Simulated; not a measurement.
## CdSiAs2: input, output and frames of a trajectory

These are results of an electronic-structure code, DFT PBEsol, scalar-relativistic, plane waves, PAW, not measurements. Cutoff 420 eV, shifted (0.5, 0.5, 0.5 steps) 2×2×2 k-points, Fermi–Dirac smearing of 0.22 eV. The mesh is coarse. No spin polarisation.

16 atoms, starting at 1.10 times the perfect crystal's volume (space group I-42d, the cell as given, not relaxed at this level); constant energy, velocities drawn at 2600 K, fixed cell; 16 steps of 6 fs. The run is short and not equilibrated. The time step is on the long side.

The calculation finished and met its thresholds.

It took 110 s on 4 threads of Arm Neoverse V2 (shared host), peak memory 1.4 GiB.

Command:
```bash
dft run input.yaml --threads 4 --pin off --max-ram 5120MiB --backend cpu --events-out ev --progress --plain --runs-dir out
```

Input:
```yaml
crystal:
  lattice:
    - [-3.0527344702, -3.0527344702, 5.6688993862]
    - [-3.0527344702, -3.0527344702, -5.6688993862]
    - [6.1054689404, -6.1054689404, 0.0]
  atoms:
    - { symbol: Cd, position: [0.5, 0.0, 0.25] }
    - { symbol: Cd, position: [0.0, 0.5, 0.75] }
    - { symbol: Cd, position: [0.5, 0.5, 0.5] }
    - { symbol: Cd, position: [0.0, 0.0, 0.0] }
    - { symbol: Si, position: [0.5, 0.0, 0.75] }
    - { symbol: Si, position: [0.0, 0.5, 0.25] }
    - { symbol: Si, position: [0.0, 0.0, 0.5] }
    - { symbol: Si, position: [0.5, 0.5, 0.0] }
    - { symbol: As, position: [0.895359015, 0.145359015, 0.270359015] }
    - { symbol: As, position: [0.395359015, 0.645359015, 0.770359015] }
    - { symbol: As, position: [0.895359015, 0.645359015, 0.479640985] }
    - { symbol: As, position: [0.395359015, 0.145359015, 0.979640985] }
    - { symbol: As, position: [0.354640985, 0.104640985, 0.520359015] }
    - { symbol: As, position: [0.854640985, 0.604640985, 0.020359015] }
    - { symbol: As, position: [0.854640985, 0.104640985, 0.729640985] }
    - { symbol: As, position: [0.354640985, 0.604640985, 0.229640985] }
basis:
  ecutwfc: 420
kpoints:
  mp_grid: { grid: [2, 2, 2], shift: [0.5, 0.5, 0.5] }
hamiltonian:
  xc: pbesol
scf:
  occupations: { method: fermi_dirac, width: 0.2241 }
  lower_state_search: "off"
  convergence: { dr2_threshold: 1.0e-07 }
output:
  forces: true
  stress: true
md:
  timestep: 6.0
  n_steps: 16
  ensemble: nve
  temperature: 2600.0
  initial_velocities: maxwell_boltzmann
  seed: 55134
```

Output (its end):
```
...
SCF converged after 7 iterations
Free energy (F): -73724.615683 eV
Harris-Foulkes:  -73724.615683 eV  (|F-HF|=4.67e-9)
Internal energy: -73724.205999 eV  (E = F + TS)
E sigma→0 (E₀):  -73724.410841 eV
Entropy (-TS):   -0.409684 eV (-25.605 meV/atom)
Fermi energy:    7.468805 eV
--- Per-component energies (eV) ---
  E_band       = -4266.129453
  E_kinetic    = 2985.863062
  E_local      = -32486.533264  (includes V_loc(G=0)·N_el)
  E_nonlocal   = -5101.263262
  E_hartree    = 16171.701907
  E_xc         = -1538.207432
  E_vxc        = -1689.710983  (∫ρ·V_xc dr)
  E_paw        = -32392.534140  (= ΣΔE_a)
  E_vpaw       = -317.891435  (= ΣTr[D̂ρ^β])
  E_aug_tail   = 0.000137  (compensation charges beyond the density's cutoff)
  E_ewald      = -21372.458518
  E_core_change = 9.225511  (= ΣΔE_core)
  E_smearing   = -0.409684  (= −TS)
  E_closure    = -0.000000  (closes the sum)
  Σ components = -73724.615683   (vs F -73724.615683, Δ=0.00e0)
--- Forces (eV/Å), atoms counted from 1 ---
  atom   1  Cd     0.01688488    -0.09867826    -0.47791677
  atom   2  Cd    -0.39509902    -0.13411067    -0.54665084
  atom   3  Cd    -0.41585868    -0.10738834     0.42094564
  atom   4  Cd    -0.64557633     0.78871417     0.36851994
  atom   5  Si    -0.43646616    -0.01564391     0.24672065
  atom   6  Si    -0.12666893    -1.27665784    -0.71074553
  atom   7  Si    -0.03846432     1.02344317    -0.33185113
  atom   8  Si     1.29512275    -0.71015878     1.32551789
  atom   9  As     0.52529306     0.06968983    -0.44120353
  atom  10  As    -0.36907973     0.45287224    -0.91159825
  atom  11  As     0.08892396    -0.49949220     1.63037324
  atom  12  As     0.35927944    -0.22802450     1.07361485
  atom  13  As     0.50437987     0.68696181    -0.15273622
  atom  14  As    -0.65529741     0.67244167    -1.41219498
  atom  15  As     0.49485380    -0.77670384     0.28747855
  atom  16  As    -0.20222474     0.15274299    -0.36828495
  max |Σ_I F_I| component: 1.14e-5 eV/Å
--- Stress (GPa, compression-positive) ---
       -4.808250      -0.094111       0.583233
       -0.094112      -4.371732       0.649730
        0.583234       0.649730      -5.443490
  P = ⅓ Tr σ = -4.8745 GPa (-48.745 kbar)
--- MD trajectory: 16 steps, t = 0.0 → 96.0 fs ---
  final state: T = 1212.7 K   F+E_penalty+E_count = -73724.61568344 eV   E_kin = 2.351285 eV
  conserved energy: peak-to-peak 4.315e-2 eV (2.697e-3 eV/atom) over 96.0 fs
```

Frames along the run (Å, eV/Å; dE is the potential energy from the first frame):

```xyz
16
Lattice="-3.053 -3.053 5.669 -3.053 -3.053 -5.669 6.105 -6.105 0.000" Properties=species:S:1:pos:R:3:forces:R:3 pbc="T T T" time_fs=0.00 dE_eV=0.0000 T_K=2600
Cd    0.000   -3.053    2.834    0.000    0.000   -0.041
Cd    3.053   -6.105   -2.834    0.000    0.000   -0.041
Cd    0.000   -6.105    0.000    0.000    0.000   -0.041
Cd    0.000    0.000    0.000    0.000    0.000   -0.041
Si    3.053   -6.105    2.834    0.000    0.000   -0.076
Si    0.000   -3.053   -2.834    0.000    0.000   -0.076
Si    3.053   -3.053    0.000    0.000    0.000   -0.076
Si   -3.053   -3.053    0.000    0.000    0.000   -0.076
As   -1.526   -4.828    4.252    0.102    0.053    0.059
As    1.526   -7.880   -1.417    0.102    0.053    0.059
As   -1.775   -7.632    1.417    0.053    0.102    0.059
As    4.330   -7.632    1.417    0.053    0.102    0.059
As    1.775   -4.579    1.417   -0.053   -0.102    0.059
As   -4.330   -4.579    1.417   -0.053   -0.102    0.059
As    1.526   -7.383    4.252   -0.102   -0.053    0.059
As   -1.526   -4.330   -1.417   -0.102   -0.053    0.059
16
Lattice="-3.053 -3.053 5.669 -3.053 -3.053 -5.669 6.105 -6.105 0.000" Properties=species:S:1:pos:R:3:forces:R:3 pbc="T T T" time_fs=6.00 dE_eV=0.2276 T_K=2487
Cd   -0.033   -3.066    2.866    0.167    0.211   -0.172
Cd    3.058   -6.084   -2.824   -0.064    0.078   -0.072
Cd    0.016   -6.098   -0.036   -0.008   -0.061   -0.018
Cd    0.036   -0.025    0.029   -0.092    0.171   -0.327
Si    3.093   -6.155    2.811   -0.393    0.423    0.055
Si    0.046   -3.127   -2.852   -0.359    0.771    0.294
Si    3.022   -3.088    0.053    0.102    0.278   -0.474
Si   -3.006   -3.069    0.046   -0.808   -0.093   -0.517
As   -1.477   -4.798    4.283   -0.345   -0.503   -0.130
As    1.495   -7.878   -1.446    0.566   -0.150    0.260
As   -1.816   -7.610    1.349    0.543   -0.195    0.262
As    4.321   -7.607    1.338    0.384   -0.058    0.555
As    1.764   -4.599    1.419   -0.078   -0.248    0.273
As   -4.368   -4.608    1.424    0.449    0.028    0.268
As    1.525   -7.332    4.271   -0.025   -0.505    0.021
As   -1.517   -4.332   -1.375   -0.038   -0.147   -0.277
16
Lattice="-3.053 -3.053 5.669 -3.053 -3.053 -5.669 6.105 -6.105 0.000" Properties=species:S:1:pos:R:3:forces:R:3 pbc="T T T" time_fs=12.00 dE_eV=0.8026 T_K=2198
Cd   -0.066   -3.078    2.896    0.386    0.449   -0.338
Cd    3.062   -6.061   -2.814   -0.085    0.116   -0.086
Cd    0.032   -6.090   -0.072    0.006   -0.135    0.027
Cd    0.071   -0.050    0.057   -0.165    0.276   -0.580
Si    3.129   -6.200    2.789   -0.722    0.767    0.213
Si    0.088   -3.192   -2.866   -0.716    1.372    0.665
Si    2.993   -3.120    0.101    0.228    0.515   -0.813
Si   -2.970   -3.086    0.086   -1.414   -0.301   -0.819
As   -1.428   -4.771    4.314   -0.726   -1.005   -0.194
As    1.466   -7.876   -1.473    0.891   -0.266    0.350
As   -1.855   -7.589    1.282    0.921   -0.418    0.346
As    4.313   -7.583    1.262    0.609   -0.111    0.967
As    1.753   -4.620    1.422   -0.125   -0.387    0.455
As   -4.404   -4.637    1.432    0.886    0.223    0.478
As    1.523   -7.283    4.291    0.032   -0.884   -0.062
As   -1.508   -4.335   -1.335   -0.004   -0.210   -0.607
16
Lattice="-3.053 -3.053 5.669 -3.053 -3.053 -5.669 6.105 -6.105 0.000" Properties=species:S:1:pos:R:3:forces:R:3 pbc="T T T" time_fs=24.00 dE_eV=2.1340 T_K=1522
Cd   -0.127   -3.098    2.954    0.869    0.970   -0.776
Cd    3.070   -6.016   -2.794   -0.059    0.120   -0.091
Cd    0.064   -6.076   -0.143    0.092   -0.317    0.181
Cd    0.140   -0.096    0.106   -0.291    0.311   -0.946
Si    3.170   -6.259    2.753   -1.015    1.055    0.331
Si    0.141   -3.267   -2.866   -0.977    1.761    0.913
Si    2.945   -3.163    0.163    0.389    0.621   -1.064
Si   -2.953   -3.134    0.134   -1.792   -0.395   -0.923
As   -1.343   -4.732    4.372   -1.346   -1.745   -0.125
As    1.422   -7.876   -1.522    1.254   -0.370    0.391
As   -1.920   -7.554    1.152    1.145   -0.389    0.626
As    4.306   -7.537    1.124    0.447   -0.278    1.433
As    1.729   -4.668    1.436   -0.185   -0.434    0.604
As   -4.461   -4.690    1.455    1.444    0.707    0.877
As    1.520   -7.199    4.329    0.115   -1.395   -0.279
As   -1.489   -4.343   -1.263   -0.092   -0.222   -1.151
16
Lattice="-3.053 -3.053 5.669 -3.053 -3.053 -5.669 6.105 -6.105 0.000" Properties=species:S:1:pos:R:3:forces:R:3 pbc="T T T" time_fs=30.00 dE_eV=2.6021 T_K=1280
Cd   -0.153   -3.104    2.980    1.064    1.200   -1.006
Cd    3.074   -5.992   -2.785   -0.040    0.107   -0.095
Cd    0.080   -6.071   -0.178    0.154   -0.416    0.278
Cd    0.174   -0.118    0.127   -0.344    0.283   -1.038
Si    3.173   -6.269    2.741   -0.970    0.997    0.222
Si    0.150   -3.272   -2.849   -0.863    1.591    0.692
Si    2.928   -3.173    0.174    0.374    0.429   -0.923
Si   -2.978   -3.166    0.140   -1.583   -0.139   -0.808
As   -1.310   -4.724    4.401   -1.579   -1.931   -0.115
As    1.408   -7.879   -1.544    1.345   -0.390    0.407
As   -1.944   -7.539    1.092    1.042   -0.153    0.962
As    4.306   -7.515    1.065    0.062   -0.515    1.553
As    1.715   -4.695    1.446   -0.163   -0.284    0.542
As   -4.480   -4.713    1.472    1.557    0.928    1.033
As    1.519   -7.166    4.346    0.157   -1.543   -0.378
As   -1.481   -4.349   -1.235   -0.216   -0.164   -1.325
16
Lattice="-3.053 -3.053 5.669 -3.053 -3.053 -5.669 6.105 -6.105 0.000" Properties=species:S:1:pos:R:3:forces:R:3 pbc="T T T" time_fs=36.00 dE_eV=2.9220 T_K=1113
Cd   -0.177   -3.106    3.002    1.190    1.358   -1.188
Cd    3.078   -5.969   -2.776   -0.023    0.090   -0.104
Cd    0.097   -6.066   -0.212    0.217   -0.511    0.374
Cd    0.206   -0.139    0.145   -0.384    0.259   -1.052
Si    3.163   -6.266    2.732   -0.825    0.838    0.045
Si    0.148   -3.257   -2.824   -0.680    1.299    0.359
Si    2.915   -3.178    0.175    0.329    0.116   -0.635
Si   -3.022   -3.199    0.137   -1.204    0.215   -0.691
As   -1.283   -4.725    4.429   -1.747   -1.948   -0.202
As    1.400   -7.883   -1.564    1.391   -0.400    0.431
As   -1.963   -7.525    1.035    0.896    0.114    1.345
As    4.307   -7.496    1.012   -0.405   -0.789    1.661
As    1.701   -4.724    1.460   -0.132   -0.034    0.405
As   -4.492   -4.731    1.494    1.556    1.095    1.128
As    1.519   -7.141    4.362    0.205   -1.641   -0.460
As   -1.473   -4.355   -1.213   -0.385   -0.061   -1.415
16
Lattice="-3.053 -3.053 5.669 -3.053 -3.053 -5.669 6.105 -6.105 0.000" Properties=species:S:1:pos:R:3:forces:R:3 pbc="T T T" time_fs=42.00 dE_eV=3.1383 T_K=1001
Cd   -0.197   -3.104    3.021    1.233    1.414   -1.286
Cd    3.082   -5.945   -2.767   -0.009    0.072   -0.115
Cd    0.115   -6.064   -0.244    0.267   -0.591    0.459
Cd    0.237   -0.159    0.159   -0.417    0.260   -0.981
Si    3.143   -6.254    2.724   -0.599    0.606   -0.124
Si    0.138   -3.226   -2.794   -0.485    0.960    0.039
Si    2.907   -3.181    0.167    0.310   -0.238   -0.253
Si   -3.081   -3.230    0.125   -0.737    0.544   -0.616
As   -1.265   -4.736    4.456   -1.848   -1.782   -0.417
As    1.399   -7.890   -1.582    1.390   -0.407    0.452
As   -1.979   -7.511    0.985    0.753    0.323    1.672
As    4.305   -7.480    0.968   -0.838   -1.012    1.767
As    1.686   -4.752    1.475   -0.135    0.277    0.217
As   -4.497   -4.744    1.521    1.438    1.197    1.138
As    1.520   -7.123    4.375    0.260   -1.702   -0.522
As   -1.467   -4.362   -1.197   -0.581    0.079   -1.429
16
Lattice="-3.053 -3.053 5.669 -3.053 -3.053 -5.669 6.105 -6.105 0.000" Properties=species:S:1:pos:R:3:forces:R:3 pbc="T T T" time_fs=54.00 dE_eV=3.3679 T_K=882
Cd   -0.225   -3.087    3.047    1.104    1.233   -1.209
Cd    3.089   -5.896   -2.751    0.007    0.036   -0.149
Cd    0.152   -6.064   -0.306    0.280   -0.663    0.564
Cd    0.295   -0.197    0.179   -0.503    0.365   -0.613
Si    3.085   -6.210    2.701    0.048   -0.019   -0.177
Si    0.103   -3.133   -2.736   -0.102    0.230   -0.322
Si    2.902   -3.200    0.147    0.433   -0.707    0.514
Si   -3.221   -3.268    0.079    0.206    0.892   -0.499
As   -1.254   -4.779    4.502   -1.840   -1.087   -1.099
As    1.416   -7.908   -1.611    1.227   -0.424    0.407
As   -1.999   -7.476    0.910    0.491    0.428    2.005
As    4.289   -7.464    0.904   -1.333   -1.161    1.887
As    1.655   -4.804    1.507   -0.356    0.975   -0.251
As   -4.487   -4.753    1.591    0.877    1.256    0.834
As    1.525   -7.111    4.395    0.384   -1.730   -0.583
As   -1.464   -4.373   -1.185   -0.924    0.375   -1.310
16
Lattice="-3.053 -3.053 5.669 -3.053 -3.053 -5.669 6.105 -6.105 0.000" Properties=species:S:1:pos:R:3:forces:R:3 pbc="T T T" time_fs=60.00 dE_eV=3.3991 T_K=866
Cd   -0.234   -3.073    3.054    0.973    1.051   -1.081
Cd    3.093   -5.872   -2.743    0.006    0.019   -0.176
Cd    0.172   -6.067   -0.334    0.228   -0.642    0.579
Cd    0.322   -0.214    0.185   -0.567    0.460   -0.365
Si    3.055   -6.186    2.686    0.426   -0.374   -0.030
Si    0.081   -3.081   -2.712    0.106   -0.157   -0.343
Si    2.907   -3.222    0.145    0.501   -0.667    0.739
Si   -3.290   -3.271    0.046    0.606    0.883   -0.362
As   -1.262   -4.809    4.519   -1.696   -0.763   -1.392
As    1.433   -7.920   -1.623    1.060   -0.415    0.309
As   -2.006   -7.456    0.885    0.364    0.339    2.034
As    4.272   -7.463    0.885   -1.366   -1.105    1.875
As    1.636   -4.824    1.522   -0.557    1.313   -0.499
As   -4.476   -4.748    1.633    0.483    1.275    0.508
As    1.531   -7.116    4.401    0.444   -1.696   -0.579
As   -1.469   -4.376   -1.189   -1.010    0.480   -1.217
16
Lattice="-3.053 -3.053 5.669 -3.053 -3.053 -5.669 6.105 -6.105 0.000" Properties=species:S:1:pos:R:3:forces:R:3 pbc="T T T" time_fs=66.00 dE_eV=3.3773 T_K=877
Cd   -0.240   -3.055    3.058    0.822    0.848   -0.934
Cd    3.097   -5.847   -2.736   -0.006    0.002   -0.214
Cd    0.193   -6.072   -0.360    0.139   -0.586    0.571
Cd    0.347   -0.230    0.191   -0.639    0.567   -0.117
Si    3.030   -6.167    2.671    0.748   -0.688    0.161
Si    0.062   -3.030   -2.692    0.321   -0.547   -0.284
Si    2.918   -3.252    0.151    0.502   -0.416    0.788
Si   -3.351   -3.263    0.009    0.940    0.755   -0.134
As   -1.277   -4.843    4.529   -1.436   -0.564   -1.546
As    1.456   -7.934   -1.634    0.843   -0.363    0.152
As   -2.011   -7.435    0.871    0.247    0.195    2.009
As    4.249   -7.468    0.874   -1.281   -0.998    1.818
As    1.616   -4.838    1.535   -0.735    1.574   -0.698
As   -4.462   -4.738    1.676    0.058    1.317    0.088
As    1.538   -7.130    4.404    0.496   -1.629   -0.546
As   -1.478   -4.378   -1.198   -1.019    0.533   -1.114
16
Lattice="-3.053 -3.053 5.669 -3.053 -3.053 -5.669 6.105 -6.105 0.000" Properties=species:S:1:pos:R:3:forces:R:3 pbc="T T T" time_fs=72.00 dE_eV=3.3039 T_K=914
Cd   -0.243   -3.035    3.059    0.663    0.643   -0.791
Cd    3.100   -5.823   -2.730   -0.033   -0.017   -0.264
Cd    0.214   -6.079   -0.385    0.021   -0.502    0.548
Cd    0.370   -0.245    0.196   -0.701    0.670    0.101
Si    3.014   -6.156    2.658    0.901   -0.872    0.298
Si    0.046   -2.985   -2.676    0.508   -0.914   -0.192
Si    2.936   -3.287    0.168    0.427   -0.023    0.673
Si   -3.401   -3.246   -0.030    1.212    0.521    0.185
As   -1.299   -4.879    4.532   -1.081   -0.479   -1.544
As    1.482   -7.950   -1.644    0.586   -0.246   -0.067
As   -2.014   -7.412    0.865    0.154    0.030    1.955
As    4.220   -7.478    0.873   -1.100   -0.860    1.725
As    1.592   -4.844    1.544   -0.784    1.681   -0.779
As   -4.448   -4.722    1.720   -0.351    1.364   -0.374
As    1.548   -7.152    4.404    0.531   -1.528   -0.474
As   -1.492   -4.376   -1.212   -0.954    0.532   -0.999
16
Lattice="-3.053 -3.053 5.669 -3.053 -3.053 -5.669 6.105 -6.105 0.000" Properties=species:S:1:pos:R:3:forces:R:3 pbc="T T T" time_fs=84.00 dE_eV=3.0340 T_K=1052
Cd   -0.244   -2.989    3.054    0.337    0.254   -0.571
Cd    3.107   -5.774   -2.720   -0.154   -0.069   -0.396
Cd    0.256   -6.097   -0.429   -0.233   -0.300    0.484
Cd    0.410   -0.266    0.208   -0.739    0.805    0.365
Si    3.014   -6.167    2.643    0.478   -0.666    0.269
Si    0.035   -2.935   -2.650    0.529   -1.383   -0.206
Si    2.985   -3.352    0.222    0.188    0.743    0.179
Si   -3.452   -3.197   -0.096    1.547   -0.158    0.956
As   -1.356   -4.958    4.516   -0.258   -0.343   -1.166
As    1.541   -7.983   -1.666    0.011    0.177   -0.628
As   -2.020   -7.367    0.881    0.064   -0.275    1.814
As    4.148   -7.508    0.892   -0.505   -0.554    1.447
As    1.534   -4.834    1.552   -0.306    1.327   -0.525
As   -4.426   -4.671    1.801   -0.846    1.264   -1.126
As    1.575   -7.215    4.399    0.536   -1.221   -0.178
As   -1.533   -4.367   -1.254   -0.649    0.398   -0.717
16
Lattice="-3.053 -3.053 5.669 -3.053 -3.053 -5.669 6.105 -6.105 0.000" Properties=species:S:1:pos:R:3:forces:R:3 pbc="T T T" time_fs=90.00 dE_eV=2.8727 T_K=1135
Cd   -0.243   -2.965    3.049    0.175    0.073   -0.508
Cd    3.110   -5.750   -2.716   -0.258   -0.102   -0.472
Cd    0.277   -6.108   -0.449   -0.339   -0.199    0.453
Cd    0.426   -0.274    0.216   -0.705    0.816    0.396
Si    3.026   -6.186    2.641    0.025   -0.359    0.220
Si    0.039   -2.934   -2.640    0.268   -1.402   -0.416
Si    3.014   -3.374    0.255    0.075    0.957   -0.091
Si   -3.450   -3.173   -0.114    1.527   -0.487    1.248
As   -1.387   -5.000    4.500    0.149   -0.174   -0.833
As    1.571   -8.000   -1.680   -0.231    0.375   -0.852
As   -2.022   -7.347    0.902    0.064   -0.397    1.732
As    4.107   -7.527    0.912   -0.104   -0.397    1.267
As    1.502   -4.820    1.552    0.106    0.997   -0.316
As   -4.421   -4.636    1.835   -0.829    1.027   -1.320
As    1.592   -7.255    4.395    0.516   -1.014    0.041
As   -1.558   -4.359   -1.281   -0.438    0.285   -0.548
16
Lattice="-3.053 -3.053 5.669 -3.053 -3.053 -5.669 6.105 -6.105 0.000" Properties=species:S:1:pos:R:3:forces:R:3 pbc="T T T" time_fs=96.00 dE_eV=2.7209 T_K=1213
Cd   -0.241   -2.940    3.042    0.017   -0.099   -0.478
Cd    3.112   -5.726   -2.714   -0.395   -0.134   -0.547
Cd    0.296   -6.119   -0.467   -0.416   -0.107    0.421
Cd    0.441   -0.278    0.224   -0.646    0.789    0.369
Si    3.037   -6.209    2.642   -0.436   -0.016    0.247
Si    0.047   -2.950   -2.636   -0.127   -1.277   -0.711
Si    3.043   -3.383    0.286   -0.038    1.023   -0.332
Si   -3.430   -3.155   -0.116    1.295   -0.710    1.326
As   -1.418   -5.043    4.480    0.525    0.070   -0.441
As    1.600   -8.014   -1.699   -0.369    0.453   -0.912
As   -2.024   -7.328    0.931    0.089   -0.499    1.630
As    4.066   -7.548    0.939    0.359   -0.228    1.074
As    1.470   -4.800    1.551    0.504    0.687   -0.153
As   -4.419   -4.597    1.862   -0.655    0.672   -1.412
As    1.611   -7.301    4.391    0.495   -0.777    0.287
As   -1.585   -4.350   -1.309   -0.202    0.153   -0.368
```